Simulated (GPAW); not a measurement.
LaAs in GPAW: convergence with plane-wave cutoff (eV)

LaAs:

```
CELL_PARAMETERS angstrom
0.00000 3.07550 3.07550
3.07550 0.00000 3.07550
3.07550 3.07550 0.00000
ATOMIC_POSITIONS crystal
La 0.50000 0.50000 0.50000
As 0.00000 0.00000 0.00000
```

| Item | Value |
| --- | --- |
| Program | GPAW 26.7.0 |
| Task | convergence study |
| Functional | r2SCAN |
| Potentials or basis | GPAW PAW data sets (gpaw-data 1.2.1) |
| Cutoff | 300 eV |
| Basis | pw |
| k mesh | 8 × 8 × 8 |
| Occupations | fermi-dirac, width 0.05 eV |
| Spin | no spin polarisation |

These are the settings of the first run; the series varies plane-wave cutoff (eV), with any setting tied to it.

Hardware: 1 thread of Arm Neoverse V1, on a shared host.

```csv
plane-wave cutoff (eV),"energy less the tightest run, at zero smearing (meV/atom)",pressure (GPa),SCF cycles,CPU time (s),peak memory (GiB)
300,10.98,1.60,15,55,0.94
350,5.80,1.84,15,45,0.95
400,4.83,1.82,15,82,0.95
500,1.52,1.82,16,100,0.97
600,0.75,1.85,16,98,0.98
700,0.53,1.85,16,150,1
800,crashed,-,-,-,-
1000,0.12,1.85,16,170,1.1
1200,0.00,1.86,16,350,1.1
```

Against the tightest run, the energy stays within 1 meV/atom from 600 on; the pressure stays within 0.1 GPa from 350 on. The tightest run that finished is the yardstick and may itself not be fully converged.

Caveat, for the tightest run too: one-centre terms of the f shell are cut off; the PAW data sets were made with another functional, which shifts forces and pressure a little. Spin-orbit coupling is left out, which matters for the levels of La.
